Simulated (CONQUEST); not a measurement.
# PbS (Galena) (Fm-3m) in CONQUEST: further runs

One crystal, PbS (Galena), is run at these levels: PBE; tasks: single point.

All numbers are computed with CONQUEST 1.3; they aren't measurements. Logs are shortened: lines on timing, memory, paths and dates and some standing lists are left out, and cuts for length are marked.

**1. The crystal as given**

The structure is cubic, space group Fm-3m (No. 225). Conventional cell: a = 5.932 Å, b = 5.932 Å, c = 5.932 Å, α = 90.00°, β = 90.00°, γ = 90.00°. Pb (site symmetry m-3m) is surrounded by 6 S at 2.97 Å. S (site symmetry m-3m) is surrounded by 6 Pb at 2.97 Å.

**2. Single point, PBE**

Input file Conquest_input:

```
IO.Title PbS
IO.Coordinates coords.dat
IO.FractionalAtomicCoords T
IO.Iprint 2
IO.Iprint_init 1
General.NumberOfSpecies 2
General.PseudopotentialType hamann
AtomMove.TypeOfRun static
AtomMove.FullStress T
Grid.GridCutoff 120
DM.SolutionMethod diagon
Diag.MPMesh T
Diag.GammaCentred T
Diag.MPMeshX 6
Diag.MPMeshY 6
Diag.MPMeshZ 5
Diag.kT 0.00183747
minE.SCTolerance 1e-6
SC.MaxIters 100
IO.AtomChargeOutput T
%block ChemicalSpeciesLabel
1 207.200 Pb
2 32.070 S
%endblock
```

Input file coords.dat:

```
    7.9258966308     0.0000000000     0.0000000000
    0.0000000000     7.9258966308     0.0000000000
    0.0000000000     0.0000000000    11.2089105082
4
  0.0000000000   0.0000000000   0.0000000000 1 T T T
  0.5000000000   0.5000000000   0.5000000000 1 T T T
  0.0000000000   0.0000000000   0.5000000000 2 T T T
  0.5000000000   0.5000000000   0.0000000000 2 T T T
```

Potentials or basis: PseudoDojo NC PBE, SZP, grid cutoff 120 Ha.

Command:

```sh
$ Conquest
```

What it wrote:

```text
Simulation cell dimensions:     7.9259 a0 x     7.9259 a0 x    11.2089 a0

      Atomic coordinates (a0)
         Atom         X         Y         Z  Species
            1    0.0000    0.0000    0.0000        1
            2    3.9629    3.9629    5.6045        1
            3    0.0000    0.0000    5.6045        2
            4    3.9629    3.9629    0.0000        2

         Monkhorst-Pack mesh:   6 x   6 x   5 gamma-centred
        This calculation includes non-local pseudopotentials,
         with a maximum core radius of      7.54117217

    Job title: PbS
    Job to be run: static calculation

[... 5 lines left out ...]
      Using Fermi-Dirac smearing

    Integration grid size:     40 x   40 x   60

    Integration grid spacing:  0.198 a0 x 0.198 a0 x 0.187 a0

    Number of species:  2
    --------------------------------------------------------
    |   #  mass (au)  Charge (e)  SF Rad (a0)  NSF  Label  |
    --------------------------------------------------------
    |   1    207.200      14.000        7.926   14  Pb     |
    |   2     32.070       6.000        6.341    9  S      |
    --------------------------------------------------------
          SCF tolerance:                 0.00000100
          SCF iterations:               100

    The functional used will be GGA PBE96

           radial cut-off to be used is taken to be max PAO cut-off radius for this species:    7.541172

           greatest ang. mom. for making density from PAOs:  2

           radial cut-off to be used is taken to be max PAO cut-off radius for this species:    6.083497

           greatest ang. mom. for making density from PAOs:  2
    Minimum blocs/proc is     1500. Maximum blocs/proc is     1500
    set_atom_dens: In set_atomic_density, electrons :      40.000000000000
 matrix_size & matrix_size_padH =           46          46

    Screened ion int: energy:    -123.037203466192 Ha

    new_SC_potl: Starting.  Tolerance:  0.10000E-05

    PulayMixSC: Starting Pulay mixing, A_up =  0.500 A_dn =  0.500
    PulayMixSC: Spin non-polarised calculation.
          Harris-Foulkes Energy            :      -162.916632087464109 Ha
          (TS=0 as O(N) or entropic contribution is negligible)
          DFT Total Energy                 :      -162.819289456428578 Ha
          Total number of electrons        :        39.999999999999723
    PulayMixSC: Pulay iteration     1 residual:              0.24531E-02
          Harris-Foulkes Energy            :      -162.878909629297880 Ha
          GroundState Energy (E-(1/2)TS)   :      -162.878909908170073 Ha
          Free Energy (E-TS)               :      -162.878910187042266 Ha
          DFT Total Energy                 :      -162.871572631715935 Ha
          Total number of electrons        :        40.000024789153883
    PulayMixSC: Pulay iteration     2 residual:              0.98365E-03
          Harris-Foulkes Energy            :      -162.876082972202596 Ha
          GroundState Energy (E-(1/2)TS)   :      -162.876083061362209 Ha
          Free Energy (E-TS)               :      -162.876083150521822 Ha
          DFT Total Energy                 :      -162.875974176455003 Ha
          Total number of electrons        :        40.000038303670195
    PulayMixSC: Pulay iteration     3 residual:              0.31993E-03
          Harris-Foulkes Energy            :      -162.876003856116569 Ha
          (TS=0 as O(N) or entropic contribution is negligible)
          DFT Total Energy                 :      -162.875987195581388 Ha
          Total number of electrons        :        40.000055523821018
    PulayMixSC: Pulay iteration     4 residual:              0.52627E-04
          Harris-Foulkes Energy            :      -162.875996499225636 Ha
          (TS=0 as O(N) or entropic contribution is negligible)
          DFT Total Energy                 :      -162.875994933024174 Ha
          Total number of electrons        :        40.000056393652919
    PulayMixSC: Pulay iteration     5 residual:              0.11088E-04
          Harris-Foulkes Energy            :      -162.875995972235870 Ha
          (TS=0 as O(N) or entropic contribution is negligible)
          DFT Total Energy                 :      -162.875995788675539 Ha
          Total number of electrons        :        40.000056551970474
    PulayMixSC: Pulay iteration     6 residual:              0.38072E-05
          Harris-Foulkes Energy            :      -162.875995900947260 Ha
          (TS=0 as O(N) or entropic contribution is negligible)
          DFT Total Energy                 :      -162.875995900743249 Ha
          Total number of electrons        :        40.000056473437780
    PulayMixSC: Pulay iteration     7 residual:              0.15132E-06
    PulayMixSC: Reached SCF tolerance of  0.15132E-06 after      7 iterations
      | Number of electrons      =        40.000056
      |* band energy as 2Tr[K.H] =       -23.029206633395390 Ha
      |  screened ion-ion energy =      -123.037203466191755 Ha
      |  Ha correction           =         0.745076830323412 Ha
      |  XC correction           =       -17.554656648050724 Ha
      |* Harris-Foulkes energy   =      -162.875995900947260 Ha
      |* DFT total energy        =      -162.875995900743249 Ha
      |  estimated accuracy      =        -0.000000000204011 Ha

    force: Forces on atoms (Ha/a0)
    force:  Atom   X              Y              Z
    force:     1   0.0000000000   0.0000000000  -0.0000000000
    force:     2   0.0000000000   0.0000000000   0.0000000000
    force:     3  -0.0000000000  -0.0000000000  -0.0000000000
    force:     4   0.0000000000  -0.0000000000  -0.0000000000

    force: Maximum force :        0.00000000(Ha/a0) on atom         1 in z direction
    force: Force Residual:        0.00000000 Ha/a0
    force: Total stress:         -3.29450337     0.00000000     0.00000000 GPa
                             0.00000000    -3.29450337     0.00000000
                             0.00000000     0.00000000    -3.28197237
    force: Average pressure:      3.29032637 GPa

    force: Finished force
    get_E_and_F: Change in energy during last step of electronic optimisation:  0.71289E-07

    BIBLIOGRAPHY: Please consider citing the following references in the conquest.bib file

    CONQUEST:         Bowler2002pt, Miyazaki2004, Nakata2020
    Basis:            Bowler2019
    DM:               Bowler:2006xr
    Pseudopotentials: Hamann2013, Bowler2019
    XC functional:    Perdew1996
```

Wall time 27 s (1 thread of AMD EPYC 7B13 (Zen 3), shared host); peak memory 0.44 GiB.

Results:

| Item | Value |
| --- | --- |
| Free energy | -4432.0816 eV |
| Pressure | 3.3 GPa |
| Mulliken charges | Pb +0.44; S -0.44 e |

Caveat: the atomic basis is small; Mulliken charges move with the basis; this odd mesh misses L, where the gap lies, so gap, dielectric constants and Born charges aren't listed; the basis of atomic orbitals isn't converged, which shifts pressures, moduli and gaps. The run has no spin-orbit coupling, so splittings on Pb are missing.

**3. Single point, PBE**

Conquest_input is that of step 2.

coords.dat is that of step 2.

Potentials or basis: PseudoDojo NC PBE, SZ, grid cutoff 120 Ha.

Command:

```sh
$ Conquest
```

Run time: 12 s. Hardware: 1 thread of AMD EPYC 7B13 (Zen 3), shared host; peak memory 0.27 GiB.

The run converged. Its results:

- Free energy: -4430.7797 eV
- Pressure: 6.5 GPa
- Mulliken charges: Pb +0.51; S -0.51 e

Levels at points of the mesh, in eV from the Fermi level:
| k point | band 16 | band 17 | band 18 | band 19 | band 20 | band 21 | band 22 | band 23 | band 24 | band 25 |
| --- | --- | --- | --- | --- | --- | --- | --- | --- | --- | --- |
| (0.00, 0.00, 0.00) | -3.98 | -3.98 | -2.60 | -2.60 | -2.60 | 4.85 | 4.85 | 4.86 | 5.25 | 5.39 |
| (0.00, 0.50, 0.00) | -4.25 | -2.30 | -2.30 | -1.09 | -1.09 | 1.26 | 1.26 | 2.30 | 2.30 | 4.51 |
| (0.50, 0.00, 0.00) | -4.25 | -2.30 | -2.30 | -1.09 | -1.09 | 1.26 | 1.26 | 2.30 | 2.30 | 4.51 |
| (0.50, 0.50, 0.00) | -5.82 | -3.98 | -3.98 | -3.98 | -3.98 | 5.24 | 5.24 | 5.39 | 5.39 | 5.40 |

Caveat: the atomic basis is small; Mulliken charges move with the basis; this odd mesh misses L, where the gap lies, so gap, dielectric constants and Born charges aren't listed; the box holds several primitive cells, so bands are folded and the points are those of the box's own zone; the basis of atomic orbitals isn't converged, which shifts pressures, moduli and gaps; the run breaks the cell's symmetry a little. The run has no spin-orbit coupling, so splittings on Pb are missing.

**4. Single point, PBE (atoms moved at random, drawn with an rms of 0.05 Å)**

Conquest_input is that of step 3.

Input file coords.dat:

```
    7.9258966308     0.0000000000     0.0000000000
    0.0000000000     7.9258966308     0.0000000000
    0.0000000000     0.0000000000    11.2089105082
4
  0.4988985000   0.4873135000   0.5011745000 1 T T T
  0.9988985000   0.9873135000   0.0011745000 1 T T T
  0.4966195000   0.4942865000   0.9995825000 2 T T T
  0.9966195000   0.9942865000   0.4995825000 2 T T T
```

Potentials or basis: PseudoDojo NC PBE, DZP, grid cutoff 120 Ha.

Command:

```sh
$ Conquest
```

Wall time 43 s (1 thread of AMD EPYC 7B13 (Zen 3), shared host); peak memory 0.57 GiB.

It converged, with:

- Free energy: -4432.2897 eV
- Pressure: 2.8 GPa
- Largest force: 0.030 eV/Å
- Band gap on the k mesh: 0.86 eV
- Mulliken charges: Pb +0.64; S -0.64 e

Forces in eV/Å, atoms in the order of the input:
```
Pb  -0.009  0.027 -0.010
Pb  -0.009  0.027 -0.010
S    0.010 -0.025  0.008
S    0.010 -0.025  0.008
```

Levels at points of the mesh, in eV from the valence-band top:
| k point | band 17 | band 18 | band 19 | band 20 | band 21 | band 22 | band 23 | band 24 |
| --- | --- | --- | --- | --- | --- | --- | --- | --- |
| (0.00, 0.00, 0.00) | -3.21 | -1.90 | -1.89 | -1.89 | 4.15 | 5.52 | 5.53 | 5.54 |
| (0.00, 0.50, 0.00) | -1.68 | -1.68 | -0.59 | -0.59 | 1.73 | 1.73 | 2.66 | 2.66 |
| (0.50, 0.00, 0.00) | -1.68 | -1.68 | -0.59 | -0.59 | 1.73 | 1.73 | 2.66 | 2.66 |
| (0.50, 0.50, 0.00) | -3.21 | -3.21 | -3.21 | -3.21 | 4.15 | 4.15 | 5.91 | 5.91 |

Caveat: Mulliken charges move with the basis; the box holds several primitive cells, so bands are folded and the points are those of the box's own zone; spin-orbit coupling is left out, which as a rule narrows the gap of such compounds by several tenths of an eV; an odd mesh through Γ misses points on the zone boundary, where band edges often lie; the basis of atomic orbitals isn't converged, which shifts pressures, moduli and gaps.

**5. Single point, PBE (atoms moved at random, drawn with an rms of 0.05 Å)**

Conquest_input is that of step 4.

coords.dat is that of step 4.

Potentials or basis: PseudoDojo NC PBE, DZ, grid cutoff 120 Ha.

Command:

```sh
$ Conquest
```

What it wrote:

```text
Simulation cell dimensions:     7.9259 a0 x     7.9259 a0 x    11.2089 a0

      Atomic coordinates (a0)
         Atom         X         Y         Z  Species
            1    3.9542    3.8624    5.6176        1
            2    7.9172    7.8253    0.0132        1
            3    3.9362    3.9177   11.2042        2
            4    7.8991    7.8806    5.5998        2

         Monkhorst-Pack mesh:   6 x   6 x   5 gamma-centred
        This calculation includes non-local pseudopotentials,
         with a maximum core radius of      7.54117217

    Job title: PbS
    Job to be run: static calculation

[... 5 lines left out ...]
      Using Fermi-Dirac smearing

    Integration grid size:     40 x   40 x   60

    Integration grid spacing:  0.198 a0 x 0.198 a0 x 0.187 a0

    Number of species:  2
    --------------------------------------------------------
    |   #  mass (au)  Charge (e)  SF Rad (a0)  NSF  Label  |
[... 64 lines left out ...]
          DFT Total Energy                 :      -162.853238734252784 Ha
          Total number of electrons        :        40.000054074964680
    PulayMixSC: Pulay iteration     7 residual:              0.17017E-06
    PulayMixSC: Reached SCF tolerance of  0.17017E-06 after      7 iterations
      | Number of electrons      =        40.000054
      |* band energy as 2Tr[K.H] =       -22.575398902262549 Ha
      |  screened ion-ion energy =      -123.036707962525298 Ha
      |  Ha correction           =         0.300747202163447 Ha
      |  XC correction           =       -17.541875755294342 Ha
      | GS Energy as E-(1/2)TS   =      -162.853238938569405 Ha
      | Free Energy as E-TS      =      -162.853239142909644 Ha
      |* Harris-Foulkes energy   =      -162.853238734229137 Ha
      |* DFT total energy        =      -162.853238734252784 Ha
      |  estimated accuracy      =         0.000000000023647 Ha

    force: Forces on atoms (Ha/a0)
    force:  Atom   X              Y              Z
    force:     1  -0.0002747616   0.0007831043  -0.0002761899
    force:     2  -0.0002747616   0.0007831043  -0.0002761899
    force:     3   0.0002953160  -0.0007993024   0.0002402130
    force:     4   0.0002953160  -0.0007993024   0.0002402130

    force: Maximum force :        0.00079930(Ha/a0) on atom         3 in y direction
    force: Force Residual:        0.00088001 Ha/a0
    force: Total stress:         -4.64201479     0.06184554     0.00028227 GPa
                             0.06184554    -4.73363181     0.00021482
                             0.00028227     0.00021482    -4.66516656
    force: Average pressure:      4.68027106 GPa

    force: Finished force
    get_E_and_F: Change in energy during last step of electronic optimisation:  0.69559E-07

    BIBLIOGRAPHY: Please consider citing the following references in the conquest.bib file

    CONQUEST:         Bowler2002pt, Miyazaki2004, Nakata2020
    Basis:            Bowler2019
    DM:               Bowler:2006xr
    Pseudopotentials: Hamann2013, Bowler2019
    XC functional:    Perdew1996
```

Wall time 24 s (1 thread of AMD EPYC 7B13 (Zen 3), shared host); peak memory 0.41 GiB.

What came out:

* Free energy: -4431.4624 eV
* Pressure: 4.7 GPa
* Largest force: 0.046 eV/Å
* Band gap on the k mesh: 0.90 eV
* Mulliken charges: Pb +0.69; S -0.69 e

Forces on the atoms (eV/Å):
```
Pb  -0.014  0.040 -0.014
Pb  -0.014  0.040 -0.014
S    0.015 -0.041  0.012
S    0.015 -0.041  0.012
```

Caveat: the atomic basis is small; Mulliken charges move with the basis; spin-orbit coupling is left out, which as a rule narrows the gap of such compounds by several tenths of an eV; an odd mesh through Γ misses points on the zone boundary, where band edges often lie; the basis of atomic orbitals isn't converged, which shifts pressures, moduli and gaps.

**6. The reference run**

An earlier run on the cell as given: functional PBE; potentials or basis PseudoDojo NC PBE, DZP, grid cutoff 120 Ha; k mesh 6 × 6 × 5; occupations fermi-dirac, width 0.05 eV; no spin polarisation.

* Pressure: 2.8 GPa
* Mulliken charges: Pb +0.64; S -0.64 e

**7. Summary**

| potentials or basis | cell | gap on the mesh (eV) | pressure (GPa) | largest force (eV/Å) |
| --- | --- | --- | --- | --- |
| PseudoDojo NC PBE, SZP, grid cutoff 120 Ha | as given | - | 3.3 | - |
| PseudoDojo NC PBE, SZ, grid cutoff 120 Ha | as given | - | 6.5 | - |
| PseudoDojo NC PBE, DZP, grid cutoff 120 Ha | atoms moved at random, drawn with an rms of 0.05 Å | 0.86 | 2.8 | 0.03 |
| PseudoDojo NC PBE, DZ, grid cutoff 120 Ha | atoms moved at random, drawn with an rms of 0.05 Å | 0.90 | 4.7 | 0.05 |
| PseudoDojo NC PBE, DZP, grid cutoff 120 Ha | as given | - | 2.8 | - |

Alike in all rows: task single point; level PBE; no spin polarisation; k mesh 6 × 6 × 5; smearing fermi-dirac 0.05 eV.

Caveats: the basis of atomic orbitals isn't converged, which shifts pressures, moduli and gaps; the atomic basis is small (some runs); the box holds several primitive cells, so bands are folded and the points are those of the box's own zone (some runs); spin-orbit coupling is left out, which as a rule narrows the gap of such compounds by several tenths of an eV (some runs); an odd mesh through Γ misses points on the zone boundary, where band edges often lie (some runs); the run breaks the cell's symmetry a little (some runs).

Total energies depend on the potentials used, so only differences within one code and one set of settings carry meaning.
